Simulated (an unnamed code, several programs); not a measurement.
A 7-atom cell of Y2CN2O2 (P-3m1) from a materials database, relaxed with PBE in the unnamed code (plane waves, PAW): space group P-3m1 (No. 164), trigonal; a = 3.729 Å, c = 8.210 Å in the conventional setting, 14.13 Å³ an atom. Y is surrounded by 4 O at 2.24–2.30 Å and 3 N at 2.58 Å; C is surrounded by 2 N at 1.23 Å; N is surrounded by 1 C at 1.23 Å and 3 Y at 2.58 Å; O is surrounded by 4 Y at 2.24–2.30 Å. The cell was then scaled with its shape and fractional coordinates held, which makes it stiffer than a relaxed compression. The values are computed, spin-unpolarised, and not measurements.

```csv
V (Å³/atom),E (meV/atom)
13.279,26.79
14.127,0.00
14.550,5.73
14.974,21.79
```

Q: Pass a cubic E = c₀ + c₁u + c₂u² + c₃u³, with u = V − 14.233 Å³, through these points.

A: c₀ = 0.37, c₁ = +6.993, c₂ = 32.539, c₃ = -4.0044 (meV and Å³).

Q: Where is the minimum, and what bulk modulus follows?

A: dE/du = 0 at u = -0.105, so V₀ = 14.13 Å³. B = V₀ d²E/dV² = 14.13 × (2c₂ + 6c₃u) = 14.13 × 67.610 = 955 meV/Å³, and 1 meV/Å³ is 0.16022 GPa: 153 GPa. A third-order Birch-Murnaghan fit to all five points gives 14.13 Å³ and 152 GPa.

Q: Predict the energy and the pressure at the withheld volume, 13.703 Å³.

A: With u = -0.530: E ≈ 6.40 meV and P = −dE/dV ≈ +4.95 GPa. The run gives 6.44 meV and, from its stress, +4.93 GPa.

Timing: 5 of the runs behind this (PBE single point; inputs of 7 atoms) took 2.2 to 2.6 s of wall time each (median 2.4 s), on 2 threads of Arm Neoverse V2. Launch command: `dft run input.yaml --threads 2 --pin off --max-ram 3686MiB --backend cpu --events-out ev --progress --plain --runs-dir out`. The hosts were shared, and the unnamed code was a development build.
